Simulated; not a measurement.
# SiO2: gradients and densities at the nuclei, part 3 of 3

Aim: the electric field gradients, contact densities and, where there is spin, contact fields at the nuclei of SiO2, and how far they depend on positions and on the level of theory. The cell is a computed entry of the Materials Project. Planned: a single point, then r2SCAN, then a check of algorithm.

DFT, PBE, plane-wave PAW, default files, scalar-relativistic, as far as a step names no other. The steps go on from the part before.

## (4) Settings changed: scf.algorithm = direct_min

The input, input.yaml:

```yaml
crystal:
  lattice:
    - [5.186797, 0.0, 0.0]
    - [0.0, 8.464716, 0.0]
    - [-2.551056, 0.0, 4.561638]
  atoms:
    - { symbol: Si, position: [0.622418, 0.93879, 0.352393] }
    - { symbol: Si, position: [0.377582, 0.43879, 0.647607] }
    - { symbol: Si, position: [0.289101, 0.06358, 0.685681] }
    - { symbol: Si, position: [0.710899, 0.56358, 0.314319] }
    - { symbol: O, position: [0.938629, 0.026641, 0.529064] }
    - { symbol: O, position: [0.061371, 0.526641, 0.470936] }
    - { symbol: O, position: [0.440817, 0.012241, 0.026405] }
    - { symbol: O, position: [0.563709, 0.465108, 0.476241] }
    - { symbol: O, position: [0.333517, 0.251141, 0.665983] }
    - { symbol: O, position: [0.559183, 0.512241, 0.973595] }
    - { symbol: O, position: [0.436291, 0.965108, 0.523759] }
    - { symbol: O, position: [0.666483, 0.751141, 0.334017] }
kpoints:
  mp_grid: { grid: [5, 3, 5] }
scf:
  occupations: { method: fermi_dirac, width: 0.02 }
  algorithm: direct_min
hamiltonian:
  xc: pbe
  pseudopotentials: { kind: paw }
output:
  forces: true
  stress: true
  populations: true
  efg: { quadrupole_moments_barn: { O: -0.02558 }, contact_densities: true }
```

Command:

```
dft run input.yaml --threads 1 --pin off --max-ram 2560MiB --backend cpu --events-out ev --progress --plain --runs-dir out
```

The log of the run:

```text
Warning: RAYON_NUM_THREADS=1 ignored (pool sized by the plan → 1); use --threads N
Engine: dft, x86_64-unknown-linux-gnu
Pseudopotentials: kind: paw
Pseudopotential: Si, paw, valence charge 4, recommended cutoff 420 eV (normal), Si.paw
Pseudopotential: O, paw, valence charge 6, recommended cutoff 420 eV (normal), O.paw
Functional definition: PBE
  parameter kappa = 0.804
  parameter beta = 0.06672455060314922
  exchange = pbe_x(kappa = kappa, mu = beta*pi^2/3)
  correlation = pbe_c(beta = beta)
Crystal: 12 atoms, lattice volume = 200.278 Å³
Basis set: ecut = 420 eV, 3945 PW (Γ), exchange–correlation on 72×120×72 points (8 copies of the dense FFT grid, shifted against one another)
Bands: 44, of which v1, the nominal top of the filled ones, is band 32 counted from 1 (31 counted from 0)
Symmetry: 2 space group operations
Space group: P21 (ITA 4), of the structure as read, at distance tolerance 5.9e-5 Å
k-points: 26 of 75 (time reversal used)
Non-local potential: Si, projectors of the file, l = 0: 2, l = 1: 2, l = 2: 2
Non-local potential: O, projectors of the file, l = 0: 2, l = 1: 2, l = 2: 1
PAW form: soft (Blöchl's): semilocal exchange-correlation on the pseudo side does not see the compensation charge
PAW one-centre angular grid: Si, 110 points (default); XC on 64 Gauss nodes
PAW one-centre angular grid: O, 110 points (default); XC on 64 Gauss nodes
Initial density: superposition of atomic densities (neutral atoms: chi_scale 0, normalization atom), corrected by the library's trained network
Initial wavefunctions: pseudopotential atomic-orbital guess
Functional: x = pbe(κ = 0.804, μ = 0.2195149727645171), c = pbe(β = 0.06672455060314922)
SCF iter   1: F=—  HF=-7096.290623 eV  |F-HF|=—  |Δ(HF+E_count)|=         —  Δρ=1.20e-3  dr2=1.86e-3  ethr=1.77e-3  ⟨swp⟩=11.2  Hψ=6691  notcnv=0
preconditioner: auto → Resta (q_TF=auto, 2.256 Å⁻¹)  ε∞=2.6  [insulator: Δε(μ)=5.373 eV  Ē_g=16.352 eV  σ=0.020 eV  W_gap=1.00  n_scr=36 (ndim 8)  ℏωp=21.0 eV  f_vac=0.307  D(μ)=0.00/eV (n_scr^D=0)  ε∞_Penn≈2.6]
SCF iter   2: F=—  HF=-7096.293602 eV  |F-HF|=—  |Δ(HF+E_count)|=   2.98e-3  Δρ=6.57e-4  dr2=5.63e-4  ethr=2.90e-6  ⟨swp⟩=5.0  Hψ=3821  notcnv=0  defer=4
SCF iter   3: F=—  HF=-7096.293457 eV  |F-HF|=—  |Δ(HF+E_count)|=   1.45e-4  Δρ=2.83e-4  dr2=1.01e-4  ethr=8.80e-7  ⟨swp⟩=3.0  Hψ=2637  notcnv=0  defer=1
iter 4 solved again at ethr=1.29e-9 eV; its pass at ethr=1.57e-7 eV (dr2=8.24e-7 eV) is discarded
SCF iter   4: F=—  HF=-7096.293424 eV  |F-HF|=—  |Δ(HF+E_count)|=   3.33e-5  Δρ=2.63e-5  dr2=1.04e-6  ethr=1.29e-9  ⟨swp⟩=3.8  Hψ=4539  notcnv=0
SCF iter   5: F=—  HF=-7096.293423 eV  |F-HF|=—  |Δ(HF+E_count)|=   2.91e-7  Δρ=5.10e-6  dr2=3.65e-8  ethr=1.29e-9  ⟨swp⟩=3.0  Hψ=2158  notcnv=0
SCF iter   6: F=-7096.293423 eV  HF=-7096.293423 eV  |F-HF|=2.75e-10  |Δ(HF+E_count)|=   1.02e-8  Δρ=5.35e-7  dr2=3.23e-10  ethr=5.70e-11  ⟨swp⟩=2.8  Hψ=2054  notcnv=0
SCF 1 converged in 6 iterations: F = -7096.293423 eV  dr2 = 3.23e-10
  Residual-converged pass: ⟨swp⟩=3.0  Hψ=2548  notcnv=0  max |occ|·‖R‖ = 5.2e-6 eV (tolerance 6.7e-6 eV)  dr2=3.47e-10  dr2_onsite=3.19e-11  max |Δocc| = 0.0e0
SCF converged after 6 iterations
Stability not checked: this state was not tested for a lower state beside it, because a direct minimisation reached the state, and no test of it is asked (direct_minimisation; see scf.lower_state_search)
Free energy (F): -7096.293423 eV
Harris-Foulkes:  -7096.293423 eV  (|F-HF|=2.75e-10)
Internal energy: -7096.293423 eV  (E = F + TS)
E sigma→0 (E₀):  -7096.293423 eV
Fermi energy:    3.021886 eV
--- Per-component energies (eV) ---
  E_band       = -426.977494
  E_kinetic    = 1607.208000
  E_local      = -5115.405713  (includes V_loc(G=0)·N_el)
  E_nonlocal   = 479.341734
  E_hartree    = 1927.246250
  E_xc         = -814.899828
  E_vxc        = -945.596340  (∫ρ·V_xc dr)
  E_paw        = -3325.560189  (= ΣΔE_a)
  E_vpaw       = -307.038338  (= ΣTr[D̂ρ^β])
  E_aug_tail   = 0.020883  (compensation charges beyond the density's cutoff)
  E_ewald      = -1854.244560
  E_smearing   = -0.000000  (= −TS)
  E_closure    = 0.000000  (closes the sum)
  Σ components = -7096.293423   (vs F -7096.293423, Δ=0.00e0)
--- Forces (eV/Å), atoms counted from 1 ---
  atom   1  Si    -0.01553284     0.00779875     0.01333853
  atom   2  Si     0.01553284     0.00779875    -0.01333853
  atom   3  Si    -0.00986480    -0.01474359    -0.00576867
  atom   4  Si     0.00986480    -0.01474359     0.00576867
  atom   5  O     -0.00507923     0.03171491     0.01073915
  atom   6  O      0.00507923     0.03171491    -0.01073915
  atom   7  O     -0.01838268     0.01903268    -0.00341867
  atom   8  O      0.00920093    -0.03758510    -0.00276725
  atom   9  O     -0.00658852    -0.00620245    -0.00838621
  atom  10  O      0.01838268     0.01903268     0.00341867
  atom  11  O     -0.00920093    -0.03758510     0.00276725
  atom  12  O      0.00658852    -0.00620245     0.00838621
  max |Σ_I F_I| component: 3.04e-5 eV/Å
--- Stress (GPa, compression-positive) ---
        0.053650       0.000000       0.028404
        0.000000       0.171207       0.000000
        0.028401       0.000000       0.086654
  P = ⅓ Tr σ = 0.1038 GPa (1.038 kbar)
--- PAW observables at the nuclei: V_zz in 10²¹ V/m², potentials from the cell's mean, atoms counted from 1 ---
  atom   1  Si V_zz =    +0.234632   η = 0.1571   by run symmetry: allowed
            electrostatic potential = -1352.058821 V   contact ρ = 12800.375037 e/Å³
  atom   2  Si V_zz =    +0.234632   η = 0.1571   by run symmetry: allowed
            electrostatic potential = -1352.058821 V   contact ρ = 12800.375037 e/Å³
  atom   3  Si V_zz =    +0.202781   η = 0.4156   by run symmetry: allowed
            electrostatic potential = -1352.056492 V   contact ρ = 12800.378321 e/Å³
  atom   4  Si V_zz =    +0.202781   η = 0.4156   by run symmetry: allowed
            electrostatic potential = -1352.056492 V   contact ρ = 12800.378321 e/Å³
  atom   5  O  V_zz =   +10.470809   η = 0.0524   by run symmetry: allowed   C_q = -6.4764 MHz
            electrostatic potential = -616.703158 V   contact ρ = 2152.914730 e/Å³
  atom   6  O  V_zz =   +10.470809   η = 0.0524   by run symmetry: allowed   C_q = -6.4764 MHz
            electrostatic potential = -616.703158 V   contact ρ = 2152.914730 e/Å³
  atom   7  O  V_zz =   +10.636304   η = 0.0198   by run symmetry: allowed   C_q = -6.5788 MHz
            electrostatic potential = -616.696272 V   contact ρ = 2152.738684 e/Å³
  atom   8  O  V_zz =   +10.288601   η = 0.0827   by run symmetry: allowed   C_q = -6.3637 MHz
            electrostatic potential = -616.708535 V   contact ρ = 2153.096051 e/Å³
  atom   9  O  V_zz =   +10.675200   η = 0.0036   by run symmetry: allowed   C_q = -6.6028 MHz
            electrostatic potential = -616.677995 V   contact ρ = 2152.659336 e/Å³
  atom  10  O  V_zz =   +10.636304   η = 0.0198   by run symmetry: allowed   C_q = -6.5788 MHz
            electrostatic potential = -616.696272 V   contact ρ = 2152.738684 e/Å³
  atom  11  O  V_zz =   +10.288601   η = 0.0827   by run symmetry: allowed   C_q = -6.3637 MHz
            electrostatic potential = -616.708535 V   contact ρ = 2153.096051 e/Å³
  atom  12  O  V_zz =   +10.675200   η = 0.0036   by run symmetry: allowed   C_q = -6.6028 MHz
            electrostatic potential = -616.677995 V   contact ρ = 2152.659336 e/Å³
--- Band table (eV; the first three rows and the last of 26) ---
  k-point 0: bands = ["-19.0281", "-18.6172", "-17.6971", "-17.0535", "-17.0476", "-17.0387", "-17.0366", "-17.0305", "-9.6097", "-8.4732", "-6.2693", "-5.5684", "-5.5002", "-5.4795", "-5.2584", "-5.2331", "-2.6938", "-2.2411", "-2.2233", "-2.0497", "-2.0159", "-1.6899", "-1.6542", "-1.6413", "-1.6101", "-1.5719", "-0.8329", "-0.6537", "0.1188", "0.2224", "0.2850", "0.3033", "5.7018", "7.8453", "8.5340", "8.8163", "9.1690", "9.2044", "9.2158", "9.4310", "10.4014", "10.4186", "11.9285", "11.9553"]
  k-point 1: bands = ["-18.9326", "-18.5114", "-17.8236", "-17.2107", "-17.0655", "-17.0528", "-17.0423", "-17.0326", "-9.3071", "-8.1747", "-6.5995", "-5.6772", "-5.5238", "-5.3761", "-5.1564", "-5.1362", "-2.7114", "-2.3291", "-2.2296", "-2.0988", "-2.0040", "-1.9500", "-1.7704", "-1.6165", "-1.4338", "-1.3848", "-0.9441", "-0.8390", "-0.0363", "0.0247", "0.1101", "0.1417", "6.1729", "8.2991", "8.6860", "9.0556", "9.3354", "9.3609", "9.5852", "9.7866", "10.3227", "10.7245", "11.1175", "11.7300"]
  k-point 2: bands = ["-18.7000", "-18.2500", "-18.1123", "-17.5768", "-17.0774", "-17.0582", "-17.0481", "-17.0380", "-8.6367", "-7.5075", "-7.2501", "-6.1503", "-5.3800", "-5.2808", "-5.0210", "-4.9997", "-2.7361", "-2.4475", "-2.4277", "-2.2798", "-2.1268", "-1.9563", "-1.7280", "-1.5620", "-1.3182", "-1.1632", "-1.0880", "-0.9456", "-0.5047", "-0.3592", "-0.3134", "0.1424", "7.3029", "8.6524", "8.9450", "9.0588", "9.6319", "9.7663", "10.1666", "10.2568", "10.5567", "10.8875", "11.2479", "11.3631"]
  k-point 25: bands = ["-18.6869", "-18.4991", "-17.8293", "-17.5831", "-17.0648", "-17.0592", "-17.0550", "-17.0486", "-8.6557", "-8.1688", "-6.6427", "-6.1709", "-5.3428", "-5.1971", "-5.1162", "-5.0593", "-2.5913", "-2.5171", "-2.4346", "-2.3174", "-2.0444", "-1.9142", "-1.7413", "-1.6213", "-1.5319", "-1.4636", "-0.6820", "-0.5869", "-0.4632", "-0.2996", "-0.1542", "0.0047", "7.2782", "8.0043", "9.0322", "9.1908", "9.5456", "9.6195", "10.0395", "10.1691", "10.5151", "10.8713", "10.9893", "11.1666"]
--- Löwdin populations: 12 sites ---
  site symbol       q [e]
     0     Si      2.1825
     1     Si      2.1825
     2     Si      2.1823
     3     Si      2.1823
     4      O      6.8014
     5      O      6.8014
     6      O      6.8021
     7      O      6.8008
     8      O      6.8020
     9      O      6.8021
    10      O      6.8008
    11      O      6.8020
  spilling = 0.013406 (of n_electrons = 64.000000)
```

Wall time 31 s (1 thread of an x86-64 CPU, shared host); peak memory 0.7 GiB.

The run ends with gap on the mesh 5.40 eV, largest force 0.039 eV/Å, pressure 0.1 GPa.

What changed since step 2 (V_zz in 10²¹ V/m²):

```csv
site,atoms,"V_zz, PBE","V_zz, algorithm direct_min","η, PBE","η, algorithm direct_min"
Si1,"1, 2",0.23,0.23,0.16,0.16
Si3,"3, 4",0.20,0.20,0.42,0.42
O5,"5, 6",10.47,10.47,0.05,0.05
O7,"7, 10",10.64,10.64,0.02,0.02
O8,"8, 11",10.29,10.29,0.08,0.08
O9,"9, 12",10.68,10.68,0.00,0.00
```

The sizes of the gradients above 0.15 moved by less than 0.1 % at any site. The free energy stayed within 0.1 meV/atom.

## (5) From gradients to spectra (values of step 2)

¹⁷O (I = 5/2, Q = -25.58 mb) in zero field: pure quadrupole lines, for atoms at rest. Strengths are squared matrix elements for a powder, against the strongest line of the same site.

```csv
site,count,line (MHz),strength
O5,2,0.974,1.00
O5,2,1.94,0.63
O7,2,0.987,1.00
O7,2,1.97,0.63
O8,2,0.962,1.00
O8,2,1.91,0.63
O9,2,0.990,1.00
O9,2,1.98,0.63
```

## (6) What came out

The summary covers parts 1 to 3.

```
                                          quantity                                                                                                        value
                                    state (step 2)                                          gap on the mesh 5.40 eV, largest force 0.039 eV/Å, pressure 0.1 GPa
                  V_zz by site, step 2 (10²¹ V/m²)                                                   Si1 0.23, Si3 0.20, O5 10.47, O7 10.64, O8 10.29, O9 10.68
                       largest C_Q in size, step 2                                                                                          6.60 MHz, ¹⁷O at O9
         step 3 (functional r2SCAN) against step 2  1.1 % in the median, 8 % at the site that moves most (small gradients counted from 0.15; Si1, 0.23 to 0.22)
step 4 (scf.algorithm = direct_min) against step 2                                                                                  less than 0.1 % at any site
```

In words: The largest gradient sits at O9 (2 Si at 1.61 Å, angle 180°). Going from PBE to r2SCAN moves the gradients by up to 8 % at the worst site (1.1 % in the median). The ¹⁷O zero-field lines reach up to 1.98 MHz, for nuclei at rest; thermal motion mostly lowers such lines a little.

These are semilocal Kohn-Sham gaps, which aren't the measured quantity. Such gaps usually fall short of the measured ones.
